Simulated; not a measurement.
A plane-wave DFT run (scalar-relativistic PAW potentials unless the input names others): input and command.

```yaml
crystal:
  lattice:
    - [2.5307640267, 0.0, 0.0]
    - [-1.2653820134, 2.1917059381, 0.0]
    - [0.0, 0.0, 8.26181508]
  atoms:
    - { symbol: Cu, position: [0.0, 0.0, 0.0] }
    - { symbol: Cu, position: [0.33333333, 0.66666667, 0.25] }
    - { symbol: Cu, position: [0.0, 0.0, 0.5] }
    - { symbol: Cu, position: [0.66666667, 0.33333333, 0.75] }
basis:
  ecutwfc: 420
kpoints:
  mp_grid: { grid: [18, 18, 6] }
hamiltonian:
  xc: pbesol
scf:
  occupations: { method: gaussian, width: 0.1 }
  convergence: { dr2_threshold: 1.0e-16 }
  max_iter: 80
output:
  forces: true
  eigenvalues: true
  stress: true
relax:
  adjacent_minimum: "off"
  f_tol: 0.005
  max_steps: 80
  cell: { stress_tol: 0.05 }
```

```bash
dft run input.yaml --threads 1 --pin off --max-ram 2560MiB --backend cpu --events-out ev --progress --plain --runs-dir out
```

Abridged log:
```
Basis set: ecut = 420 eV, 909 PW (Γ), exchange–correlation on 36×36×120 points (8 copies of the dense FFT grid, shifted against one another)
Bands: 46, of which v1, the nominal top of the filled ones, is band 38 counted from 1 (37 counted from 0)
Symmetry: 24 space group operations
k-points: 148 of 1944
SCF iter   1: F=—  HF=-26355.095672 eV  |F-HF|=—  |Δ(HF+E_count)|=         —  Δρ=2.12e-2  dr2=1.07e-1  ethr=1.77e-3  ⟨swp⟩=5.1  Hψ=21247  notcnv=0  defer=179
SCF iter   2: F=—  HF=-26355.072596 eV  |F-HF|=—  |Δ(HF+E_count)|=   2.31e-2  Δρ=2.33e-3  dr2=1.68e-3  ethr=1.41e-4  ⟨swp⟩=2.0  Hψ=11590  notcnv=0  defer=384
SCF iter   3: F=—  HF=-26355.071600 eV  |F-HF|=—  |Δ(HF+E_count)|=   9.96e-4  Δρ=2.39e-3  dr2=1.75e-3  ethr=2.21e-6  ⟨swp⟩=2.5  Hψ=11581  notcnv=0  defer=384
SCF iter   4: F=—  HF=-26355.070972 eV  |F-HF|=—  |Δ(HF+E_count)|=   6.28e-4  Δρ=2.63e-4  dr2=1.89e-5  ethr=2.21e-6  ⟨swp⟩=2.3  Hψ=8969  notcnv=0  defer=384
SCF iter   5: F=—  HF=-26355.071050 eV  |F-HF|=—  |Δ(HF+E_count)|=   7.90e-5  Δρ=7.70e-5  dr2=3.66e-6  ethr=2.49e-8  ⟨swp⟩=2.0  Hψ=12061  notcnv=0  defer=384
SCF iter   6: F=—  HF=-26355.071052 eV  |F-HF|=—  |Δ(HF+E_count)|=   1.78e-6  Δρ=1.83e-5  dr2=4.65e-7  ethr=4.82e-9  ⟨swp⟩=2.3  Hψ=8989  notcnv=0  defer=384
SCF iter   7: F=—  HF=-26355.071052 eV  |F-HF|=—  |Δ(HF+E_count)|=   1.23e-7  Δρ=1.20e-5  dr2=3.39e-8  ethr=6.12e-10  ⟨swp⟩=2.0  Hψ=9096  notcnv=0  defer=384
SCF iter   8: F=—  HF=-26355.071052 eV  |F-HF|=—  |Δ(HF+E_count)|=   1.14e-8  Δρ=4.56e-6  dr2=8.50e-9  ethr=4.45e-11  ⟨swp⟩=2.4  Hψ=11038  notcnv=0  defer=384
   ...
SCF iter   6: F=—  HF=-26355.074379 eV  |F-HF|=—  |Δ(HF+E_count)|=  3.64e-12  Δρ=1.32e-8  dr2=3.92e-14  ethr=4.54e-16 (applied; sched 1.00e-12)  ⟨swp⟩=2.1  Hψ=9016  notcnv=0
SCF iter   7: F=—  HF=-26355.074379 eV  |F-HF|=—  |Δ(HF+E_count)|=  3.64e-12  Δρ=5.41e-9  dr2=5.14e-15  ethr=5.16e-17 (applied; sched 1.00e-12)  ⟨swp⟩=2.0  Hψ=9606  notcnv=0
SCF iter   8: F=—  HF=-26355.074379 eV  |F-HF|=—  |Δ(HF+E_count)|=  7.28e-12  Δρ=1.03e-9  dr2=1.49e-16  ethr=6.76e-18 (applied; sched 1.00e-12)  ⟨swp⟩=2.0  Hψ=10282  notcnv=0
SCF iter   9: F=-26355.074379 eV  HF=-26355.074379 eV  |F-HF|=7.28e-12  |Δ(HF+E_count)|=    0.00e0  Δρ=1.31e-10  dr2=4.12e-18  ethr=9.19e-19 (applied; sched 1.00e-12)  ⟨swp⟩=1.0  Hψ=6811  notcnv=0
SCF iter  10: F=-26355.074379 eV  HF=-26355.074379 eV  |F-HF|=0.00e0  |Δ(HF+E_count)|=  7.28e-12  Δρ=2.13e-11  dr2=2.09e-19  ethr=9.19e-19 (applied; sched 1.00e-12)  ⟨swp⟩=1.0  Hψ=6808  notcnv=0
SCF iter  11: F=-26355.074379 eV  HF=-26355.074379 eV  |F-HF|=0.00e0  |Δ(HF+E_count)|=    0.00e0  Δρ=7.22e-12  dr2=2.79e-20  ethr=9.19e-19 (applied; sched 1.00e-12)  ⟨swp⟩=1.0  Hψ=6808  notcnv=0
SCF iter  12: F=-26355.074379 eV  HF=-26355.074379 eV  |F-HF|=3.64e-12  |Δ(HF+E_count)|=    0.00e0  Δρ=1.94e-12  dr2=1.38e-21  ethr=9.19e-19 (applied; sched 1.00e-12)  ⟨swp⟩=1.0  Hψ=6808  notcnv=0
SCF iter  13: F=-26355.074379 eV  HF=-26355.074379 eV  |F-HF|=3.64e-12  |Δ(HF+E_count)|=  7.28e-12  Δρ=6.04e-13  dr2=1.41e-22  ethr=1.00e-12  ⟨swp⟩=1.0  Hψ=14209  notcnv=0
SCF 6 converged in 13 iterations: F = -26355.074379 eV  dr2 = 1.41e-22
SCF converged after 13 iterations
Free energy (F): -26355.074379 eV
Harris-Foulkes:  -26355.074379 eV  (|F-HF|=3.64e-12)
Internal energy: -26355.067087 eV  (E = F + TS)
E sigma→0 (E₀):  -26355.070733 eV
Entropy (-TS):   -0.007292 eV (-1.823 meV/atom)
Fermi energy:    17.464516 eV
--- Forces (eV/Å), atoms counted from 1 ---
  atom   1  Cu     0.00000000     0.00000000     0.00000000
  atom   2  Cu     0.00000000     0.00000000     0.00000000
  atom   3  Cu     0.00000000     0.00000000     0.00000000
  atom   4  Cu     0.00000000     0.00000000     0.00000000
--- Stress (GPa, compression-positive) ---
       -0.000046       0.000000       0.000000
        0.000000      -0.000046       0.000000
        0.000000       0.000000      -0.000894
  P = ⅓ Tr σ = -0.0003 GPa (-0.003 kbar)
--- Relaxed structure (4 steps of the walk, 4 accepted, 2 SCFs on fresh bases) ---
  F+E_penalty+E_count = -26355.07437897 eV   max|allowed force component| = 1.561e-17 eV/Å   (the final SCF, on the basis selected at the relaxed cell)
  cell:  # Å, volume = 45.2834 Å³
    - [2.51979839, 0.0, 0.0]
    - [-1.25989919, 2.18220942, 0.0]
    - [0.0, 0.0, 8.23525523]
  atoms:
    - { symbol: Cu, position: [0.0, 0.0, 0.0] }
    - { symbol: Cu, position: [0.33333333, 0.66666666, 0.25] }
    - { symbol: Cu, position: [0.0, 0.0, 0.5] }
    - { symbol: Cu, position: [0.66666666, 0.33333333, 0.75] }
```

One setting here is needlessly strict: a threshold far tighter than needed (scf.convergence.dr2_threshold: not typed → 1e-16). It leaves the result as it was and can only cost iterations: the run converged in 76 SCF iterations over all its steps (reference: 38) with an energy at zero smearing within 0.01 meV/atom of the reference's, a relaxed volume of 11.32 Å³/atom, pressure 0.00 GPa, largest force 0.000 eV/Å, no gap on the mesh. A reference run from the same start on usual settings converged, and the end of its own relaxation has a relaxed volume of 11.32 Å³/atom, pressure 0.00 GPa, largest force 0.000 eV/Å, no gap on the mesh.

The run took 2.3 min on 1 thread of Arm Neoverse V1, with other jobs on the host, peak memory 0.48 GiB.